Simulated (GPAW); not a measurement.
Sb:

```
Sb
1.0
     0.00000    2.37124    2.37124
     2.37124    0.00000    2.37124
     2.37124    2.37124    0.00000
Sb
1
Direct
  0.00000 0.00000 0.00000
```

This isn't the form of Sb at room conditions, which is rhombohedral.

```yaml
Program: GPAW 26.7.0
Task: relaxation of cell and atoms
Functional: PBEsol
Dispersion: D3(BJ)+ATM
Potentials_or_basis: PAW data sets generated in the run's folder for this functional
Cutoff: 600 eV
Basis: pw
k_mesh: 10 × 10 × 10
Occupations: fermi-dirac, width 0.05 eV
Spin: no spin polarisation
```

At the start: pressure -4.4 GPa; volume 26.67 Å³/atom.

Question: How do energy, volume and symmetry change on relaxing?

Answer: Over 4 steps the energy falls by 27.3 meV/atom and the volume is 24.82 Å³/atom (-6.9 %); space group Fm-3m (No. 225, to 0.05 Å).

The path:
```tsv
step	energy change (eV)	largest force (eV/Å)	pressure (GPa)	volume (Å³)
1	0.0000	0.0000	-4.41	26.67
2	-0.0181	0.0000	-2.68	25.84
3	-0.0272	0.0000	0.34	24.71
4	-0.0273	0.0000	-0.03	24.82
```

Final structure:
```
Sb
1.0
     0.00000    2.31536    2.31536
     2.31536    0.00000    2.31536
     2.31536    2.31536    0.00000
Sb
1
Direct
  0.00000 0.00000 0.00000
```

Caveat: the real-space grid changes only in steps as the cell moves; pairwise dispersion overbinds metals, which lowers pressure and volume.

Timing: the GPAW run behind this took 62 s on one thread of Arm Neoverse N1. The host was shared with other jobs, which can slow a run.
